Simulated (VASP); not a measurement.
Crystal: CuO (Tenorite).

```
CELL_PARAMETERS angstrom
2.34185 -1.71130 0.00000
2.34185 1.71130 0.00000
-0.85003 0.00000 5.05787
ATOMIC_POSITIONS crystal
Cu 0.50000 0.00000 0.50000
Cu 0.00000 0.50000 0.00000
O 0.41840 0.58160 0.75000
O 0.58160 0.41840 0.25000
```

- Program: VASP 6.6.1
- Task: relaxation of cell and atoms
- Functional: PBEsol
- Potentials or basis: VASP PAW PBE potentials, release 64 (Cu, O)
- Cutoff: 600 eV
- k mesh: 8 × 8 × 4
- Occupations: fermi-dirac, width 0.05 eV
- Spin: no spin polarisation

At the start: pressure -2.1 GPa; volume 10.13 Å³/atom.

Question: How do energy, volume and symmetry change on relaxing?

Answer: Over 33 steps the energy falls by 33.6 meV/atom and the volume is 10.67 Å³/atom (+5.3 %); space group Cccm (No. 66, to 0.05 Å).

Step by step:
| step | energy change (eV) | largest force (eV/Å) | pressure (GPa) | volume (Å³) |
| --- | --- | --- | --- | --- |
| 1 | 0.0000 | 0.3366 | -2.12 | 40.54 |
| 2 | -0.0128 | 0.1745 | 2.34 | 39.76 |
| 3 | -0.0129 | 0.1897 | 1.88 | 39.83 |
| 4 | -0.0242 | 0.1145 | 1.33 | 40.12 |
| 5 | -0.0345 | 0.0463 | 0.45 | 40.72 |
| 6 | -0.0463 | 0.0019 | -0.35 | 41.09 |
| 7 | -0.0703 | 0.1080 | -2.48 | 42.18 |
| 8 | -0.0739 | 0.2146 | -6.27 | 44.19 |
| 9 | -0.0792 | 0.1538 | -3.95 | 42.97 |
| 10 | -0.0863 | 0.1523 | -3.44 | 42.94 |
| 11 | -0.1030 | 0.1488 | -1.92 | 42.84 |
| 12 | -0.1145 | 0.1592 | 1.12 | 42.53 |
| 13 | -0.1203 | 0.1310 | 0.55 | 42.68 |
| 14 | -0.1258 | 0.0721 | -0.53 | 42.94 |
| 15 | -0.1261 | 0.0567 | -0.83 | 43.00 |
| 16 | -0.1284 | 0.0375 | -0.18 | 42.81 |
| 17 | -0.1296 | 0.0120 | 0.62 | 42.56 |
| 18 | -0.1306 | 0.0114 | 0.03 | 42.66 |
| 19 | -0.1307 | 0.0118 | -0.31 | 42.71 |
| 20 | -0.1307 | 0.0110 | -0.24 | 42.70 |
| 21 | -0.1311 | 0.0161 | -0.10 | 42.66 |
| 22 | -0.1316 | 0.0245 | 0.15 | 42.59 |
| 23 | -0.1317 | 0.0419 | 0.61 | 42.45 |
| 24 | -0.1318 | 0.0351 | 0.45 | 42.51 |
| 25 | -0.1321 | 0.0352 | 0.30 | 42.55 |
| 26 | -0.1328 | 0.0360 | -0.08 | 42.64 |
| 27 | -0.1330 | 0.0376 | -0.81 | 42.83 |
| 28 | -0.1331 | 0.0373 | -0.51 | 42.75 |
| 29 | -0.1336 | 0.0314 | -0.34 | 42.72 |
| 30 | -0.1342 | 0.0179 | 0.06 | 42.65 |
| 31 | -0.1342 | 0.0150 | 0.11 | 42.64 |
| 32 | -0.1342 | 0.0146 | 0.16 | 42.64 |
| 33 | -0.1342 | 0.0096 | 0.04 | 42.67 |

Final structure:
```
CELL_PARAMETERS angstrom
2.09557 -1.98613 0.15809
2.09557 1.98613 0.15809
-0.41129 0.00000 5.09482
ATOMIC_POSITIONS crystal
Cu 0.50000 0.00000 0.50000
Cu 0.00000 0.50000 0.00000
O 0.49813 0.50187 0.75000
O 0.50187 0.49813 0.25000
```

Caveat: the PAW data sets were made with another functional, which shifts forces and pressure a little; the run has no spin polarisation.

Timing: the PBEsol cell relaxation behind this (4 atoms in its input) needed 7.8 min (wall time) on 2 MPI ranks of AMD EPYC 9R45 (Zen 5). The command was `mpirun -np 2 vasp_std > vasp.out`. The host was shared, so the time is rough.
